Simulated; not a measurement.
Runs of the program on TaRu. It takes space group Cmmm (No. 65, orthorhombic). Conventional cell: a = 3.308 Å, b = 4.683 Å, c = 4.162 Å, α = 90.00°, β = 90.00°, γ = 90.00°. Around Ta (site symmetry mmm) lie 4 Ru at 2.66 Å and 4 Ta at 2.87 Å. Around Ru (site symmetry mmm) lie 4 Ta at 2.66 Å and 4 Ru at 2.87 Å. The cell comes from a database or a generator and needn't be the stable form of this composition.

| task | level | cutoff (eV) | pressure (GPa) | V0 of scaled cells (Å³/atom) | B0 (GPa) |
| --- | --- | --- | --- | --- | --- |
| band structure | LDA | 296 | -13.9 | - | - |
| equation of state | PBEsol | - | - | 15.55 | 262 |
| band structure | PBEsol | 296 | -8.7 | - | - |
| equation of state | LDA | - | - | 15.23 | (b) |
| equation of state | r2SCAN | - | - | (c) | 256 |
| band structure | PBE | 296 | (a) | - | - |

Alike in all rows: potentials or basis all-electron LAPW, scalar-relativistic; no spin polarisation; cell as given; k mesh 10 × 10 × 7; smearing fermi-dirac 0.05 eV; basis error allowed 0.001 eV/atom.

**Question.** Estimate the missing entries.

**Answer.** (a) -0.6; (b) 277; (c) 15.79.

Caveats: the cell was scaled at fixed shape and fractional positions, which overstates the stiffness of a crystal with free parameters, most of all of layers and chains (some runs).

Timing: 6 timed runs behind this (inputs of 2 atoms) needed 83 s to 8.7 min of wall time each (median 4.5 min), on one thread of Intel Xeon Platinum 8259CL (Skylake/Cascade Lake). Among them: PBEsol band structure, 83 s; r2SCAN equation of state, 8.7 min. Each time covers all that its run computed. The hosts were shared, so the times are rough. The program was a development build.
